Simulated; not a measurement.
Tl:

```
Tl
1.0
     3.50864    0.00000    0.00000
    -1.75432    3.03857    0.00000
     0.00000    0.00000   11.26560
Tl
4
Direct
  0.66667 0.33333 0.75000
  0.00000 0.00000 0.50000
  0.33333 0.66667 0.25000
  0.00000 0.00000 0.00000
```

Base run:

| Quantity | Value |
| --- | --- |
| Program | unnamed code |
| Functional | r2SCAN |
| Potentials or basis | all-electron LAPW, scalar-relativistic |
| Cutoff | 147 eV |
| Density cutoff | 590 eV |
| Basis error allowed | 0.002 eV/atom |
| k mesh | 9 × 9 × 3 |
| Occupations | fermi-dirac, width 0.05 eV |
| Spin | no spin polarisation |

Its results: pressure -0.1 GPa.

Problem. After a change of settings the same cell gave: pressure 1.2 GPa. Which change was it?
A. functional from r2SCAN to PBEsol
B. functional from r2SCAN to PBEsol; basis error allowed from 0.002 eV/atom to 0.001 eV/atom
C. functional from r2SCAN to LDA
D. functional from r2SCAN to PBE

Solution. D.

Not every run made on this cell is shown here.

Run times: 5 timed runs behind this (inputs of 4 atoms) took 21 to 29 s of wall time each (median 25 s), on 2 threads of AMD EPYC 7R13 (Zen 3) or Arm Neoverse V1. The hosts were shared, so the times are rough. The program was a development build.
